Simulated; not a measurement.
K2SiF6 (from a published structure), relaxed with r2SCAN. The symmetry is Fm-3m (No. 225, cubic); a = 8.037 Å in the conventional setting, 14.42 Å³ an atom. K has 12 F at 2.86 Å; Si has 6 F at 1.70 Å; F has 1 Si at 1.70 Å and 4 K at 2.86 Å.

3 runs of a plane-wave code on this cell differ in the functional (and in the settings that go with it). Levels are in eV from each run's valence top; v1 is the last filled band, c1 the first empty one.

Run A, mean stress +0.7 GPa (compression positive):
```
     point     v5     v3     v1     c1     c2     c3
         Γ  -0.66   0.00   0.00  10.70  13.62  13.62
         X  -0.81  -0.26  -0.01  13.45  13.55  14.47
         U  -0.93  -0.23  -0.07  13.61  13.78  14.06
         L  -0.72  -0.14  -0.10  12.94  13.06  14.73
         W  -0.99  -0.26  -0.13  13.72  14.05  14.05
Γ–X (0.04)  -0.66   0.00   0.00  10.71  13.63  13.63
```

Run B, mean stress +0.7 GPa (compression positive):
```
     point     v5     v3     v1     c1     c2     c3
         Γ  -0.66   0.00   0.00   9.92  12.83  12.83
         X  -0.81  -0.26  -0.01  12.65  12.76  13.67
         U  -0.93  -0.23  -0.07  12.82  12.99  13.27
         L  -0.72  -0.14  -0.10  12.15  12.27  13.93
         W  -0.99  -0.26  -0.13  12.92  13.25  13.25
Γ–X (0.04)  -0.67   0.00   0.00   9.93  12.83  12.84
```

Run C, mean stress 0.0 GPa (compression positive):
```
     point     v5     v3     v1     c1     c2     c3
         Γ  -0.69   0.00   0.00   8.60  11.24  11.24
         X  -0.83  -0.25  -0.01  11.24  11.39  12.02
         U  -0.95  -0.23  -0.07  11.44  11.57  11.82
         L  -0.75  -0.14  -0.09  10.80  10.90  12.36
         W  -0.96  -0.25  -0.13  11.54  11.81  11.81
Γ–X (0.04)  -0.69   0.00   0.00   8.61  11.24  11.24
```

Problem. Match the runs to r2SCAN, HSE06, PBE0.

Solution. A is PBE0, B is HSE06, C is r2SCAN. In order of the gap: r2SCAN 8.60, HSE06 9.92, PBE0 10.70 eV. The stress vanishes for r2SCAN, which relaxed the cell.

No spin polarisation; the structure comes from an open crystallographic database, the properties from the calculation.

The stress of a hybrid is loosely converged in these runs.

The meshes of the hybrids are coarse, so their gaps aren't converged to the digits shown.

Wall times with 9 atoms in the input: PBE band structure, 6.3 s on 2 threads; r2SCAN single point, 6.7 s on 2 threads; PBE relaxation, 20 s on 2 threads; r2SCAN relaxation, 38 s on 2 threads; HSE06 single point, 73 s on one NVIDIA H100 GPU, with 2 threads; PBE0 single point, 81 s on one NVIDIA H100 GPU, with 2 threads. They ran on 2 threads of AMD EPYC 7R13 (Zen 3), plus one NVIDIA H100 GPU for 2 of the runs. This isn't a like-for-like benchmark. The hosts were shared with other jobs. The program was a development build.
